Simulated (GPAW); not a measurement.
# NaCl (Fm-3m) in GPAW: notebook, part 2 of 2

GPAW 26.7.0.

## Step 3: Band structure, LDA

run.py

```python
import spglib
from ase import Atoms
from ase.dft.bandgap import bandgap
from ase.io import read, write
from ase.units import GPa
from gpaw import GPAW, PW

atoms = read('NaCl.cif')
cell, positions, numbers = spglib.find_primitive(
    (atoms.cell[:], atoms.get_scaled_positions(), atoms.numbers), symprec=1e-4)
atoms = Atoms(numbers, cell=cell, scaled_positions=positions, pbc=True)

calc = GPAW(mode=PW(800),
            xc='LDA',
            kpts={'size': (7, 7, 7), 'gamma': True},
            occupations={'name': 'fermi-dirac', 'width': 0.05},
            nbands=15,
            convergence={'density': 1e-05, 'energy': 1e-05},
            maxiter=150,
            txt='gpaw.txt')
atoms.calc = calc
energy = atoms.get_potential_energy()
forces = atoms.get_forces()
stress = atoms.get_stress()
calc.write('gs.gpw')
write('result.traj', atoms)
print(f'Energy: {energy:.6f} eV')
print('Forces (eV/A):')
print(forces.round(4))
print('Stress (GPa):', (stress / GPa).round(3))
print('Fermi level:', round(calc.get_fermi_level(), 4), 'eV')
print(f'Gap: {bandgap(calc)[0]:.4f} eV, direct: {bandgap(calc, direct=True)[0]:.4f} eV')

path = atoms.cell.bandpath('GXWKGLUWLK,UX', npoints=100, eps=1e-4)
bs_calc = calc.fixed_density(kpts=path, symmetry='off', nbands=26,
                             convergence={'bands': 'CBM+6.0', 'eigenstates': 1e-6}, txt='bands.txt')
bs = bs_calc.band_structure()
bs.write('bs.json')
print(f'Gap on the path: {bandgap(bs_calc)[0]:.4f} eV')
```

NaCl.cif

```cif
data_NaCl
_cell_length_a 5.58812644
_cell_length_b 5.58812644
_cell_length_c 5.58812644
_cell_angle_alpha 90.00000000
_cell_angle_beta 90.00000000
_cell_angle_gamma 90.00000000
_space_group_name_H-M_alt 'Fm-3m'
_space_group_name_Hall '-F 4 2 3'
_space_group_IT_number 225
loop_
_space_group_symop_operation_xyz
'x,y,z'
'-x,-y,-z'
'-y,x,z'
'y,-x,-z'
'-x,-y,z'
'x,y,-z'
'y,-x,z'
'-y,x,-z'
'x,-y,-z'
'-x,y,z'
'-y,-x,-z'
'y,x,z'
'-x,y,-z'
'x,-y,z'
'y,x,-z'
'-y,-x,z'
'z,x,y'
'-z,-x,-y'
'z,-y,x'
'-z,y,-x'
'z,-x,-y'
'-z,x,y'
'z,y,-x'
'-z,-y,x'
'-z,x,-y'
'z,-x,y'
'-z,-y,-x'
'z,y,x'
'-z,-x,y'
'z,x,-y'
'-z,y,x'
'z,-y,-x'
'y,z,x'
'-y,-z,-x'
'x,z,-y'
'-x,-z,y'
'-y,z,-x'
'y,-z,x'
'-x,z,y'
'x,-z,-y'
'-y,-z,x'
'y,z,-x'
'-x,-z,-y'
'x,z,y'
'y,-z,-x'
'-y,z,x'
'x,-z,y'
'-x,z,-y'
'x,y+1/2,z+1/2'
'-x,-y+1/2,-z+1/2'
'-y,x+1/2,z+1/2'
[... 62 lines left out ...]
'-z+1/2,-x,-y+1/2'
'z+1/2,-y,x+1/2'
'-z+1/2,y,-x+1/2'
'z+1/2,-x,-y+1/2'
'-z+1/2,x,y+1/2'
'z+1/2,y,-x+1/2'
'-z+1/2,-y,x+1/2'
'-z+1/2,x,-y+1/2'
'z+1/2,-x,y+1/2'
'-z+1/2,-y,-x+1/2'
'z+1/2,y,x+1/2'
'-z+1/2,-x,y+1/2'
'z+1/2,x,-y+1/2'
'-z+1/2,y,x+1/2'
'z+1/2,-y,-x+1/2'
'y+1/2,z,x+1/2'
'-y+1/2,-z,-x+1/2'
'x+1/2,z,-y+1/2'
'-x+1/2,-z,y+1/2'
'-y+1/2,z,-x+1/2'
'y+1/2,-z,x+1/2'
'-x+1/2,z,y+1/2'
'x+1/2,-z,-y+1/2'
'-y+1/2,-z,x+1/2'
'y+1/2,z,-x+1/2'
'-x+1/2,-z,-y+1/2'
'x+1/2,z,y+1/2'
'y+1/2,-z,-x+1/2'
'-y+1/2,z,x+1/2'
'x+1/2,-z,y+1/2'
'-x+1/2,z,-y+1/2'
'x+1/2,y+1/2,z'
'-x+1/2,-y+1/2,-z'
'-y+1/2,x+1/2,z'
'y+1/2,-x+1/2,-z'
'-x+1/2,-y+1/2,z'
'x+1/2,y+1/2,-z'
'y+1/2,-x+1/2,z'
'-y+1/2,x+1/2,-z'
'x+1/2,-y+1/2,-z'
'-x+1/2,y+1/2,z'
'-y+1/2,-x+1/2,-z'
'y+1/2,x+1/2,z'
'-x+1/2,y+1/2,-z'
'x+1/2,-y+1/2,z'
'y+1/2,x+1/2,-z'
'-y+1/2,-x+1/2,z'
'z+1/2,x+1/2,y'
'-z+1/2,-x+1/2,-y'
'z+1/2,-y+1/2,x'
'-z+1/2,y+1/2,-x'
'z+1/2,-x+1/2,-y'
'-z+1/2,x+1/2,y'
'z+1/2,y+1/2,-x'
'-z+1/2,-y+1/2,x'
'-z+1/2,x+1/2,-y'
'z+1/2,-x+1/2,y'
'-z+1/2,-y+1/2,-x'
'z+1/2,y+1/2,x'
'-z+1/2,-x+1/2,y'
'z+1/2,x+1/2,-y'
'-z+1/2,y+1/2,x'
'z+1/2,-y+1/2,-x'
'y+1/2,z+1/2,x'
'-y+1/2,-z+1/2,-x'
'x+1/2,z+1/2,-y'
'-x+1/2,-z+1/2,y'
'-y+1/2,z+1/2,-x'
'y+1/2,-z+1/2,x'
'-x+1/2,z+1/2,y'
'x+1/2,-z+1/2,-y'
'-y+1/2,-z+1/2,x'
'y+1/2,z+1/2,-x'
'-x+1/2,-z+1/2,-y'
'x+1/2,z+1/2,y'
'y+1/2,-z+1/2,-x'
'-y+1/2,z+1/2,x'
'x+1/2,-z+1/2,y'
'-x+1/2,z+1/2,-y'
loop_
_atom_site_label
_atom_site_type_symbol
_atom_site_symmetry_multiplicity
_atom_site_Wyckoff_symbol
_atom_site_fract_x
_atom_site_fract_y
_atom_site_fract_z
_atom_site_occupancy
Cl1 Cl 4 b 0.5000000000 0.0000000000 0.0000000000 1
Na1 Na 4 a 0.0000000000 0.0000000000 0.0000000000 1
```

Potentials or basis: the program's PAW data sets (release 1.2.1) made for this functional, pw.

The run is started by

```bash
$ OMP_NUM_THREADS=1 python run.py
```

It took 53 s on 1 thread of Arm Neoverse V2, shared host; peak memory 0.33 GiB.

It converged, with:

```
Free energy             : -7.3887 eV
Pressure                : -1.7 GPa
Band gap on the k mesh  : 4.80 eV, direct
Band gap along the path : 4.80 eV, direct
```

Levels at the corners of the path, in eV from the valence-band top:
```tsv
point	band 3	band 4	band 5	band 6	band 7	band 8	band 9	band 10	band 11
Γ	-20.74	-12.67	0.00	0.00	0.00	4.80	10.78	10.78	10.78
X	-20.75	-12.24	-1.81	-0.65	-0.65	7.23	7.68	11.14	14.61
W	-20.76	-12.22	-1.30	-1.30	-0.83	8.58	9.42	9.42	11.09
K	-20.75	-12.23	-1.54	-1.22	-0.54	7.91	8.76	10.33	12.52
Γ	-20.74	-12.67	0.00	0.00	0.00	4.80	10.78	10.78	10.78
L	-20.75	-12.29	-2.11	-0.29	-0.29	6.92	10.49	10.66	10.66
U	-20.75	-12.23	-1.54	-1.22	-0.54	7.91	8.76	10.33	12.52
W	-20.76	-12.22	-1.30	-1.30	-0.83	8.58	9.42	9.42	11.09
L	-20.75	-12.29	-2.11	-0.29	-0.29	6.92	10.49	10.66	10.66
K	-20.75	-12.23	-1.54	-1.22	-0.54	7.91	8.76	10.33	12.52
U	-20.75	-12.23	-1.54	-1.22	-0.54	7.91	8.76	10.33	12.52
X	-20.75	-12.24	-1.81	-0.65	-0.65	7.23	7.68	11.14	14.61
```

## Step 4: Equation of state, PBE+D3(BJ)

run.py

```python
from ase.calculators.mixing import SumCalculator
from ase.eos import EquationOfState
from ase.io import Trajectory, read
from ase.units import GPa
from dftd3.ase import DFTD3
from gpaw import GPAW, PW

atoms = read('NaCl.xyz')

traj = Trajectory('eos.traj', 'w')
volumes, energies = [], []
for x in [0.94, 0.96, 0.98, 1.0, 1.02, 1.04, 1.06]:
    a = atoms.copy()
    a.set_cell(atoms.cell * x**(1 / 3), scale_atoms=True)
    calc = GPAW(mode=PW(800),
                xc='PBE',
                kpts={'size': (7, 7, 7), 'gamma': True},
                occupations={'name': 'fermi-dirac', 'width': 0.05},
                nbands=15,
                convergence={'density': 1e-05, 'energy': 1e-05},
                maxiter=150,
                txt=f'eos-{x:.2f}.txt')
    a.calc = SumCalculator([calc, DFTD3(method='pbe', damping='d3bj')])
    energies.append(a.get_potential_energy())
    volumes.append(a.get_volume())
    p = -a.get_stress()[:3].mean() / GPa
    calc.write(f'eos-{x:.2f}.gpw')
    traj.write(a)
    print(f'{x:.2f} {volumes[-1]:10.4f} A^3 {energies[-1]:14.6f} eV {p:9.3f} GPa', flush=True)

v0, e0, B = EquationOfState(volumes, energies, eos='birchmurnaghan').fit()
print(f'V0 = {v0:.4f} A^3, E0 = {e0:.6f} eV, B0 = {B / GPa:.2f} GPa')
```

NaCl.xyz

```xyz
2
Lattice="0.0000000000 2.7940632177 2.7940632177 2.7940632177 0.0000000000 2.7940632177 2.7940632177 2.7940632177 0.0000000000" Properties=species:S:1:pos:R:3 pbc="T T T"
Cl     2.7940632177      2.7940632177      2.7940632177
Na     0.0000000000      0.0000000000      0.0000000000
```

Potentials or basis: GPAW PAW data sets (gpaw-data 1.2.1), pw.

The run is started by

```bash
$ OMP_NUM_THREADS=1 python run.py
```

Wall time 74 s (1 thread of Arm Neoverse V2, shared host); peak memory 0.22 GiB.

Results (log left out):

```yaml
Equilibrium_volume: 21.69 Å³/atom
Bulk_modulus: 28 GPa
Pressure_derivative_of_the_bulk_modulus: 4.7
```

Energy against volume, from the lowest point:
```
volume (Å³/atom)  energy (meV/atom)
          20.504               6.22
          20.940               2.36
          21.376               0.35
          21.813               0.00
          22.249               1.12
          22.685               3.55
          23.121               7.15
```

## Step 5: Band structure, AM05

run.py

```python
from ase import Atoms
from ase.dft.bandgap import bandgap
from ase.io import write
from ase.units import GPa
from gpaw import GPAW, PW, setup_paths

setup_paths.insert(0, '.')

atoms = Atoms(['Cl', 'Na'],
              cell=[[0.0, 2.7940632177, 2.7940632177],
                    [2.7940632177, 0.0, 2.7940632177],
                    [2.7940632177, 2.7940632177, 0.0]],
              scaled_positions=[[0.5, 0.5, 0.5],
                                [0.0, 0.0, 0.0]],
              pbc=True)

calc = GPAW(mode=PW(800),
            xc='AM05',
            kpts={'size': (7, 7, 7), 'gamma': True},
            occupations={'name': 'fermi-dirac', 'width': 0.05},
            nbands=15,
            convergence={'density': 1e-05, 'energy': 1e-05},
            maxiter=150,
            txt='gpaw.txt')
atoms.calc = calc
energy = atoms.get_potential_energy()
forces = atoms.get_forces()
stress = atoms.get_stress()
calc.write('gs.gpw')
write('result.traj', atoms)
print(f'Energy: {energy:.6f} eV')
print('Forces (eV/A):')
print(forces.round(4))
print('Stress (GPa):', (stress / GPa).round(3))
print('Fermi level:', round(calc.get_fermi_level(), 4), 'eV')
print(f'Gap: {bandgap(calc)[0]:.4f} eV, direct: {bandgap(calc, direct=True)[0]:.4f} eV')

path = atoms.cell.bandpath('GXWKGLUWLK,UX', npoints=80, eps=1e-4)
bs_calc = calc.fixed_density(kpts=path, symmetry='off', nbands=26,
                             convergence={'bands': 'CBM+6.0', 'eigenstates': 1e-6}, txt='bands.txt')
bs = bs_calc.band_structure()
bs.write('bs.json')
print(f'Gap on the path: {bandgap(bs_calc)[0]:.4f} eV')
```

Potentials or basis: PAW data sets generated in the run's folder for this functional, pw.

The run is started by

```bash
$ gpaw-setup -f AM05 Cl Na
$ OMP_NUM_THREADS=1 python run.py
```

It took 42 s on 1 thread of Intel Xeon Platinum 8488C (Sapphire Rapids), shared host; peak memory 0.31 GiB.

The run converged. Its results:

```
Free energy             : -6.6763 eV
Pressure                : 1.2 GPa
Band gap on the k mesh  : 5.24 eV, direct
Band gap along the path : 5.24 eV, direct
```

Levels at the corners of the path, in eV from the valence-band top:
```
point  band 4  band 5  band 6  band 7  band 8  band 9  band 10  band 11
    Γ  -12.67    0.00    0.00    0.00    5.24   11.03    11.03    11.03
    X  -12.25   -1.74   -0.62   -0.62    7.63    7.98    11.51    15.05
    W  -12.23   -1.24   -1.24   -0.79    8.95    9.71     9.71    11.45
    K  -12.24   -1.47   -1.17   -0.52    8.27    9.09    10.65    12.82
    Γ  -12.67    0.00    0.00    0.00    5.24   11.03    11.03    11.03
    L  -12.29   -2.01   -0.28   -0.28    7.28   10.88    10.94    10.94
    U  -12.24   -1.47   -1.17   -0.52    8.27    9.09    10.65    12.82
    W  -12.23   -1.24   -1.24   -0.79    8.95    9.71     9.71    11.45
    L  -12.29   -2.01   -0.28   -0.28    7.28   10.88    10.94    10.94
    K  -12.24   -1.47   -1.17   -0.52    8.27    9.09    10.65    12.82
    U  -12.24   -1.47   -1.17   -0.52    8.27    9.09    10.65    12.82
    X  -12.25   -1.74   -0.62   -0.62    7.63    7.98    11.51    15.05
```

Expect the measured gap to be larger: semilocal functionals such as AM05 lack the derivative discontinuity.

## Step 6: The runs side by side

| task | level | potentials or basis | band path | band points | gap on the mesh (eV) | pressure (GPa) |
| --- | --- | --- | --- | --- | --- | --- |
| equation of state | r2SCAN+D4 | GPAW PAW data sets (gpaw-data 1.2.1), pw | - | - | - | - |
| band structure | LDA | the program's PAW data sets (release 1.2.1) made for this functional, pw | GXWKGLUWLK,UX | 100 | 4.80 | -1.7 |
| equation of state | PBE+D3(BJ) | GPAW PAW data sets (gpaw-data 1.2.1), pw | - | - | - | - |
| band structure | AM05 | PAW data sets generated in the run's folder for this functional, pw | GXWKGLUWLK,UX | 80 | 5.24 | 1.2 |

Alike in all rows: no spin polarisation; cell as given; k mesh 7 × 7 × 7; cutoff (eV) 800; smearing fermi-dirac 0.05 eV.

Caveats: the PAW data sets were made with another functional, which shifts forces and pressure a little (some runs).

Total energies depend on the potentials used, so only differences within one code and one set of settings carry meaning.
